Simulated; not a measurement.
A plane-wave DFT run (scalar-relativistic PAW potentials unless the input names others): input and command.

```yaml
crystal:
  lattice:
    - [0.0, 2.73125, 2.73125]
    - [2.73125, 0.0, 2.73125]
    - [2.73125, 2.73125, 0.0]
  atoms:
    - { symbol: Ca, position: [0.0, 0.0, 0.0] }
    - { symbol: F, position: [0.2774599542, 0.2225400458, 0.2774599542] }
    - { symbol: F, position: [0.7225400458, 0.7774599542, 0.7225400458] }
basis:
  ecutwfc: 420
kpoints:
  mp_grid: { grid: [8, 8, 8] }
hamiltonian:
  xc: pbe
scf:
  occupations: { method: tetrahedron_uncorrected }
output:
  forces: true
  eigenvalues: true
  stress: true
```

```bash
dft run input.yaml --threads 2 --pin off --max-ram 5120MiB --backend cpu --events-out ev --progress --plain --runs-dir out
```

Abridged log:
```
Pseudopotentials: kind: paw
Pseudopotential: Ca, paw, valence charge 10, recommended cutoff 420 eV (normal)
Pseudopotential: F, paw, valence charge 7, recommended cutoff 420 eV (normal)
Functional definition: PBE
Crystal: 3 atoms, lattice volume = 40.749 Å³
Basis set: ecut = 420 eV, 821 PW (Γ), exchange–correlation on 54×54×54 points (8 copies of the dense FFT grid, shifted against one another)
Bands: 16, of which v1, the nominal top of the filled ones, is band 12 counted from 1 (11 counted from 0)
Symmetry: 8 space group operations
Space group: Immm (ITA 71), of the structure as read, at distance tolerance 3.4e-5 Å
k-points: 95 of 512
Initial density: superposition of atomic densities (neutral atoms: chi_scale 0, normalization atom), corrected by the library's trained network
Initial wavefunctions: pseudopotential atomic-orbital guess
Functional: x = pbe(κ = 0.804, μ = 0.21951497), c = pbe(β = 0.06672455)
SCF iter   1: F=—  HF=-3439.635570 eV  |F-HF|=—  |Δ(HF+E_count)|=         —  Δρ=1.13e-3  dr2=3.61e-4  ethr=1.77e-3  ⟨swp⟩=7.2  Hψ=9731  notcnv=0
SCF iter   2: F=—  HF=-3439.635906 eV  |F-HF|=—  |Δ(HF+E_count)|=   3.37e-4  Δρ=1.32e-3  dr2=4.84e-4  ethr=1.51e-6  ⟨swp⟩=3.0  Hψ=4090  notcnv=0
SCF iter   3: F=—  HF=-3439.635813 eV  |F-HF|=—  |Δ(HF+E_count)|=   9.27e-5  Δρ=3.82e-4  dr2=4.24e-5  ethr=1.51e-6  ⟨swp⟩=2.0  Hψ=2470  notcnv=0
SCF iter   4: F=—  HF=-3439.635874 eV  |F-HF|=—  |Δ(HF+E_count)|=   6.11e-5  Δρ=5.60e-5  dr2=4.10e-7  ethr=1.77e-7  ⟨swp⟩=3.3  Hψ=2972  notcnv=0
SCF iter   5: F=—  HF=-3439.635878 eV  |F-HF|=—  |Δ(HF+E_count)|=   3.67e-6  Δρ=3.62e-5  dr2=4.27e-7  ethr=1.71e-9  ⟨swp⟩=3.0  Hψ=3289  notcnv=0
SCF iter   6: F=—  HF=-3439.635878 eV  |F-HF|=—  |Δ(HF+E_count)|=   8.16e-8  Δρ=2.10e-5  dr2=1.54e-7  ethr=1.71e-9  ⟨swp⟩=2.0  Hψ=1900  notcnv=0
SCF iter   7: F=-3439.635878 eV  HF=-3439.635878 eV  |F-HF|=2.80e-8  |Δ(HF+E_count)|=   3.81e-8  Δρ=9.28e-6  dr2=3.13e-8  ethr=4.17e-10  ⟨swp⟩=4.0  Hψ=4734  notcnv=0
SCF 1 converged in 7 iterations: F = -3439.635878 eV  dr2 = 3.13e-8
SCF converged after 7 iterations
Free energy (F): -3439.635878 eV
Harris-Foulkes:  -3439.635878 eV  (|F-HF|=2.80e-8)
Internal energy: -3439.635878 eV  (E = F + TS)
E sigma→0 (E₀):  -3439.635878 eV
Fermi energy:    3.474894 eV
--- Forces (eV/Å), atoms counted from 1 ---
  atom   1  Ca     0.00000000     0.00000000     0.00000000
  atom   2  F      0.00000000    -1.17503960     0.00000000
  atom   3  F      0.00000000     1.17503960     0.00000000
--- Stress (GPa, compression-positive) ---
        2.901731       0.000000      -3.118278
        0.000000       5.472946       0.000000
       -3.118278       0.000000       2.901731
  P = ⅓ Tr σ = 3.7588 GPa (37.588 kbar)
```

Apart from outputs and empty bands, the input differs from a reference run on usual settings in scf.occupations.width: 0.05 → not typed; scf.occupations.method: "gaussian" → "tetrahedron_uncorrected". The reference, at the same geometry (not necessarily relaxed), gave pressure 3.76 GPa, largest force 1.175 eV/Å, gap on the mesh 7.02 eV. This run converged in 7 SCF iterations (reference: 7) with an energy at zero smearing within 0.01 meV/atom of the reference's, pressure 3.76 GPa, largest force 1.175 eV/Å, gap on the mesh 7.02 eV.

The run took 0.85 s on 2 threads of Intel(R) Xeon(R) 6975P-C (Granite Rapids), with other jobs on the host, peak memory 0.4 GiB.